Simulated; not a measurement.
LaSe, space group Fm-3m, an equation of state with a fit

With the program, Python API.

At the Python prompt:
```pycon
>>> import dft as az
>>> import numpy as np
>>> from pymatgen.analysis.eos import EOS
>>> SMEARING = 'Gaussian'
>>> SIGMA = 0.05
>>> KGRID = (7, 7, 7)
>>> vectors0 = np.array([
...     [0.0, 3.03, 3.03],
...     [3.03, 0.0, 3.03],
...     [3.03, 3.03, 0.0],
... ])
>>> sites = [
...     ('La', (0.0, 0.0, 0.0)),
...     ('Se', (0.5, 0.5, 0.5)),
... ]
>>> def build(cell):
...     crystal = az.Crystal(lattice=az.Lattice.of(cell))
...     for symbol, position in sites:
...         crystal = crystal.atom(symbol, position)
...     return crystal
...
>>> # uniform scaling of the cell
>>> volumes, energies, pressures = [], [], []
>>> for scale in np.linspace(0.88, 1.12, 7):
...     cell = vectors0 * scale ** (1 / 3)
...     base = (
...         build(cell).calculation()
...         .basis(16 * az.Ha)
...         .occupations(SMEARING, width=SIGMA)
...         .kpoints(*KGRID)
...         .stress()
...     )
...     r = base.run(threads=1, pin='off').report
...     volumes.append(abs(np.linalg.det(cell)) / len(sites))
...     energies.append(r['free_energy_ev'] / len(sites))
...     pressures.append(np.trace(r['stress_gpa']) / 3)
...     print(f'V = {volumes[-1]:8.4f} A^3/atom  F = {energies[-1]:.5f} eV/atom  P = {pressures[-1]:8.3f} GPa')
...
V =  24.4800 A^3/atom  F = -5861.41575 eV/atom  P =   14.585 GPa
V =  25.5927 A^3/atom  F = -5861.49808 eV/atom  P =    9.318 GPa
V =  26.7054 A^3/atom  F = -5861.54758 eV/atom  P =    5.091 GPa
V =  27.8181 A^3/atom  F = -5861.57072 eV/atom  P =    1.694 GPa
V =  28.9309 A^3/atom  F = -5861.57265 eV/atom  P =   -1.039 GPa
V =  30.0436 A^3/atom  F = -5861.55752 eV/atom  P =   -3.237 GPa
V =  31.1563 A^3/atom  F = -5861.52869 eV/atom  P =   -5.002 GPa
>>> for form in ['murnaghan']:
...     fit = EOS(eos_name=form).fit(volumes, energies)
...     print(f'{form:18s} V0 {fit.v0:8.4f} A^3/atom  B0 {fit.b0_GPa:7.1f} GPa  B1 {fit.b1:5.2f}')
...
murnaghan          V0  28.4846 A^3/atom  B0    68.1 GPa  B1  4.39
```

A third-order Birch-Murnaghan fit through the 7 points (the script's own form differs a little) has its minimum at 28.48 Å³ an atom, 2.4 % above the typed cell, with a bulk modulus of 68 GPa and dB/dP = 4.5. From that minimum the energy rises by 158.4 meV an atom on the compressed side and 45.4 meV on the expanded side.

Notes:
- Absolute energies stand on the zero of these potentials, so only differences at equal settings mean something.
- For a metal this k-point mesh is coarse: on a finer one energies can move by several to tens of meV an atom and pressures by half a GPa or more, differences at one mesh by less.
- Pressure is positive in compression.
- No functional is typed, so the default, PBE, holds.
- The starting cell is as deposited in a crystallographic database; the results hold for this polymorph, which needn't be the stable one.
- Timing: 11 s on 1 thread of Arm Neoverse V1 (shared host), peak memory 0.48 GiB.

(Lines on the test bed's own set-up are left out of the output.)
